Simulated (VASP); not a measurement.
# AgBr (Fm-3m) in VASP: further runs, part 2 of 3

VASP 6.6.1. Earlier steps stand in the parts before.

### 3 Single point, PBE

This run uses another cell than the first one, of 24.91 Å³/atom.

INCAR reads:

```
PREC = Accurate
ENCUT = 500
EDIFF = 1E-6
ISMEAR = 0
SIGMA = 0.01
LREAL = F
LASPH = T
NELM = 120
ALGO = Normal
ISIF = 2
LWAVE = F
LCHARG = F
GGA = PE
NBANDS = 16
GGA_COMPAT = F
```

KPOINTS reads:

```
Automatic mesh
0
Gamma
  12 12 12
```

POSCAR reads:

```
AgBr
1.0
    0.0000000000      2.9204374721      2.9204374721
    2.9204374721      0.0000000000      2.9204374721
    2.9204374721      2.9204374721      0.0000000000
Ag Br
1 1
Direct
    0.0000000000      0.0000000000      0.0000000000
    0.5000000000      0.5000000000      0.5000000000
```

Potentials or basis: VASP PAW PBE potentials, release 64 (Ag, Br).

Started as:

```sh
$ cat potpaw_PBE.64/Ag/POTCAR potpaw_PBE.64/Br/POTCAR > POTCAR
$ mpirun -np 1 vasp_std > vasp.out
```

OUTCAR:

```text
PREC = Accurate
   ENCUT = 500
   EDIFF = 1E-6
   ISMEAR = 0
   LREAL = F
   LASPH = T
   NELM = 120
   ISIF = 2
   GGA = PE

 ion  position               nearest neighbor table
   1  0.000  0.000  0.000-   2 2.92   2 2.92   2 2.92   2 2.92   2 2.92   2 2.92
   2  0.500  0.500  0.500-   1 2.92   1 2.92   1 2.92   1 2.92   1 2.92   1 2.92

  LATTYP: Found a face centered cubic cell.
 ALAT       =     5.8408749442

  Lattice vectors:

 A1 = (   0.0000000000,   2.9204374721,   2.9204374721)
 A2 = (   2.9204374721,   0.0000000000,   2.9204374721)
 A3 = (   2.9204374721,   2.9204374721,   0.0000000000)

Analysis of symmetry for initial positions (statically):
=====================================================================
 Subroutine PRICEL returns:
 Original cell was already a primitive cell.

 Routine SETGRP: Setting up the symmetry group for a
 face centered cubic supercell.

 Subroutine GETGRP returns: Found 48 space group operations
 (whereof 48 operations were pure point group operations)
 out of a pool of 48 trial point group operations.

The static configuration has the point symmetry O_h .

Analysis of symmetry for dynamics (positions and initial velocities):
=====================================================================
 Subroutine PRICEL returns:
 Original cell was already a primitive cell.

 Routine SETGRP: Setting up the symmetry group for a
 face centered cubic supercell.

 Subroutine GETGRP returns: Found 48 space group operations
 (whereof 48 operations were pure point group operations)
 out of a pool of 48 trial point group operations.

The dynamic configuration has the point symmetry O_h .

 Subroutine INISYM returns: Found 48 space group operations
 (whereof 48 operations are pure point group operations),
 and found     1 'primitive' translations

[... 109 lines left out ...]
   ISMEAR =     0;   SIGMA  =   0.01  broadening in eV -4-tet -1-fermi 0-gaus
   EFERMI_NEDOS =   21; number of points for ismear=-14 and -15
   IALGO  =     38    algorithm
   IMIX   =      4    mixing-type and parameters
     AMIX     =   0.40;   BMIX     =  1.00
     AMIX_MAG =   1.60;   BMIX_MAG =  1.00
  volume/ion in A,a.u.               =      24.91       168.09
  Fermi-wavevector in a.u.,A,eV,Ry     =   1.166025  2.203467 18.498667  1.359614
  Thomas-Fermi vector in A             =   2.302543
   LORBIT       =      0    0 simple, 1 ext, 2 COOP (PROOUT), +10 PAW based schemes
   GGA     = PE    functional components
   LHFCALC =     F    Hartree Fock is set to
   AEXX    =    0.0000 exact exchange contribution
   IVDW    =     0    specifies the selected vdW correction
   LEPSILON=     F    determine dielectric tensor
   LRPA    =     F    only Hartree local field effects (RPA)
 non-spin polarized calculation
 Gauss-broadening in eV      SIGMA  =   0.01
  energy-cutoff  :      500.00
  volume of cell :       49.82
 maximum number of plane-waves:      1284
   NGX = 15   NGY = 15   NGZ = 15

 number of electron      18.0000001 magnetization

 Free energy of the ion-electron system (eV)
  ---------------------------------------------------
  ext. energy  EPLUGINS =         0.00000000
  ---------------------------------------------------
  free energy    TOTEN  =        -5.00035180 eV

  energy without entropy =       -5.00035180  energy(sigma->0) =       -5.00035180

 E-fermi :   3.1182     XC(G=0):  -9.5966

 val. band max:        2.9979760167   @ k =   0.5000   0.0000   0.0000
 cond. band min:       3.6852795600   @ k =   0.0000   0.0000   0.0000
 fundamental gap:      0.6873035433
 Fermi energy:         3.1181571746

 k-point     1 :       0.0000    0.0000    0.0000
  band No.  band energies     occupation
      1     -11.7569      2.00000
      2       0.4113      2.00000
      3       0.4113      2.00000
      4       0.4118      2.00000
      5       0.4118      2.00000
      6       0.4118      2.00000
[... 433 lines left out ...]
      3      -0.8006      2.00000
      4      -0.7702      2.00000
      5       0.6546      2.00000
      6       0.6759      2.00000
[... 8 lines left out ...]
     15      15.5448      0.00000
     16      16.2438      0.00000

 [... further k-points ...]

------------------------ aborting loop because EDIFF is reached ----------------------------------------

  FORCE on cell =-STRESS in cart. coord.  units (eV):
  Direction    XX          YY          ZZ          XY          YZ          ZX
  --------------------------------------------------------------------------------------
  -------------------------------------------------------------------------------------
  Total       -0.0105790     -0.0105790     -0.0105790      0.0000000     -0.0000000      0.0000000
  in kB       -0.3402384     -0.3402384     -0.3402384      0.0000000     -0.0000000      0.0000000
  external PRESSURE =      -0.3402384 kB  Pullay stress =       0.0000000 kB

 VOLUME and BASIS-vectors are now :
 -----------------------------------------------------------------------------
  energy-cutoff  :      500.00
  volume of cell :       49.82
      direct lattice vectors                 reciprocal lattice vectors
     0.000000000  2.920437472  2.920437472    -0.171207227  0.171207227  0.171207227
     2.920437472  0.000000000  2.920437472     0.171207227 -0.171207227  0.171207227
     2.920437472  2.920437472  0.000000000     0.171207227  0.171207227 -0.171207227

 POSITION                                       TOTAL-FORCE (eV/Angst)
 -----------------------------------------------------------------------------------
      0.00000      0.00000      0.00000         0.000000     -0.000000     -0.000000
      2.92044      2.92044      2.92044        -0.000000      0.000000      0.000000
 -----------------------------------------------------------------------------------
    total drift:                               -0.000000      0.000000      0.000000

  FREE ENERGIE OF THE ION-ELECTRON SYSTEM (eV)
  ---------------------------------------------------
  free  energy   TOTEN  =        -5.0003517961 eV

  energy  without entropy=       -5.0003517961  energy(sigma->0) =       -5.00035180
```

Wall time 43 s (1 thread of Intel Xeon 6975P-C (Granite Rapids), shared host); peak memory 0.2 GiB.

What came out:

- Free energy: -5.0004 eV
- Pressure: 0.0 GPa
- Band gap on the k mesh: 0.69 eV (least direct gap 2.44 eV)

Levels at points of the mesh, in eV from the valence-band top:
```tsv
k point	band 5	band 6	band 7	band 8	band 9	band 10	band 11	band 12	band 13	band 14
(0.00, 0.00, 0.00)	-2.59	-2.59	-1.75	-1.75	-1.75	0.69	9.93	9.93	9.93	11.25
(0.50, 0.00, 0.00)	-2.32	-2.32	-2.00	0.00	0.00	3.88	6.29	6.86	6.86	12.13
(0.50, 0.50, 0.00)	-2.58	-2.45	-2.23	-2.23	-2.16	1.71	7.15	8.86	10.79	10.79
```

### 4 Relaxation of cell and atoms, LDA

INCAR reads:

```
SYSTEM = AgBr
ALGO = Normal
EDIFF = 1E-7
EDIFFG = -0.001
ENCUT = 500
GGA = CA
GGA_COMPAT = .False.
IBRION = 2
ISIF = 3
ISMEAR = 0
LASPH = .True.
LCHARG = .False.
LREAL = .False.
LWAVE = .False.
NELM = 120
NELMIN = 4
NSW = 80
PREC = Accurate
SIGMA = 0.01
```

KPOINTS reads:

```
k-points
0
Gamma
  12 12 12
  0 0 0
```

POSCAR reads:

```
AgBr
1.0
    0.0000000000      2.7921872107      2.7921872107
    2.7921872107      0.0000000000      2.7921872107
    2.7921872107      2.7921872107      0.0000000000
Ag Br
1 1
Direct
    0.0000000000      0.0000000000      0.0000000000
    0.5000000000      0.5000000000      0.5000000000
```

Potentials or basis: VASP PAW LDA potentials, release 64 (Ag, Br).

Started as:

```sh
$ cat potpaw_LDA.64/Ag/POTCAR potpaw_LDA.64/Br/POTCAR > POTCAR
$ mpirun -np 1 vasp_std > vasp.out
```

It took 61 s on 1 thread of Intel Xeon 6975P-C (Granite Rapids), shared host; peak memory 0.18 GiB.

It converged, with:

| Item | Value |
| --- | --- |
| Free energy | -6.4124 eV |
| Relaxed volume | 21.80 Å³/atom |
| Relaxed cell | a = 3.951 Å, b = 3.951 Å, c = 3.951 Å, α = 60.00°, β = 60.00°, γ = 60.00° |
| Space group after relaxing (to 0.1 Å) | Fm-3m (No. 225) |
| Energy gained by relaxing | 0.0 meV/atom |
| Ionic steps | 3 |
| Pressure after relaxing | 0.0 GPa |
| Band gap on the k mesh | 0.42 eV (least direct gap 2.65 eV) |

Final structure:
```
Ag Br
1.0
     0.00000    2.79344    2.79344
     2.79344    0.00000    2.79344
     2.79344    2.79344    0.00000
Ag Br
1 1
Direct
  0.00000 0.00000 0.00000
  0.50000 0.50000 0.50000
```

Levels at points of the mesh, in eV from the valence-band top:
```tsv
k point	band 7	band 8	band 9	band 10	band 11	band 12
(0.00, 0.00, 0.00)	-2.23	-2.23	-2.23	0.42	9.82	9.82
(0.50, 0.00, 0.00)	-2.48	0.00	0.00	3.27	6.41	6.41
(0.50, 0.50, 0.00)	-2.74	-2.74	-2.57	1.19	6.79	9.19
```

A k mesh can miss the band edges.

[end of part 2 of 3]
